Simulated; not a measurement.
# Ba: the effect of functional

Ba, a slab with vacuum:

```xyz
2
Lattice="3.9100 0.0000 0.0000 -1.9550 3.6500 0.0000 0.0000 0.0000 20.7000" Properties=species:S:1:pos:R:3 pbc="T T T"
Ba    0.0000    0.0000    7.5000
Ba    0.0000    0.0000   13.2000
```

Alike in all runs:

```yaml
Program: an electronic-structure code
Task: work function
Potentials_or_basis: all-electron LAPW, scalar-relativistic
Basis_error_allowed: 0.001 eV/atom
k_mesh: 8 × 8 × 1
Occupations: fermi-dirac, width 0.05 eV
Spin: no spin polarisation
```

```csv
functional,cutoff,largest force (eV/Å),work function (eV)
LDA,96 eV (chosen from the basis error),?,?
PBEsol,96 eV (chosen from the basis error),0.20,2.55
RPBE,97 eV (chosen from the basis error),0.18,2.42
revPBE,96 eV (chosen from the basis error),0.18,2.42
r2SCAN,96 eV (chosen from the basis error),0.19,2.58
```

Task: What does the run with functional LDA give?

Result: Largest force 0.21 eV/Å; work function 2.65 eV.

Runs at the PBE level aren't shown here.

Run times: 5 timed runs behind this needed 10 to 15 s of wall time each (median 12 s), on 4 threads of Arm Neoverse N1. The hosts were shared with other jobs. The program was a development build.
